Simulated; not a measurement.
# BePd: changes ranked by their effect on the pressure

```yaml
crystal:
  lattice:
    - [2.81300, 0.00000, 0.00000]
    - [0.00000, 2.81300, 0.00000]
    - [0.00000, 0.00000, 2.81300]
  atoms:
    - { symbol: Be, position: [0.00000, 0.00000, 0.00000] }
    - { symbol: Pd, position: [0.50000, 0.50000, 0.50000] }
```

Atom numbers follow the list: Be1, Pd2.

The cell is COD entry 9008808, as deposited and not checked against the literature; nothing was relaxed.

Spin polarisation is left out, and whether a magnetic state lies lower isn't shown here.

Theory: DFT, PBE, all-electron LAPW, scalar-relativistic.

Settings: a Γ-centred 12×12×12 k mesh, Fermi–Dirac smearing of 0.08 eV, basis error target 1 meV/atom, no spin polarisation.

In this reference run the pressure is 3.1 GPa (positive in compression). Each change below is made alone, on the same k mesh, with fractional coordinates held unless an atom is moved; x, y and z are the Cartesian axes.

Order the changes by the shift of the pressure, most negative first.
A. no relativity
B. functional pbesol
C. volume scaled by 1.02
D. atom 2 (Pd) moved by (0.0693, 0.0693, 0.0693) Å
E. volume scaled by 0.98
F. equal xy, yz and zx engineering shear strains of +3 %

B (-6.0 GPa), C (-3.5 GPa), F (+0.3 GPa), D (+0.8 GPa), E (+3.9 GPa), A (+6.8 GPa).

Run times: 7 timed runs behind this (inputs of 2 atoms) took 12 to 31 s of wall time each (median 13 s), on one thread of Arm Neoverse V1 (where recorded). Some hosts were shared, and the program was a development build.
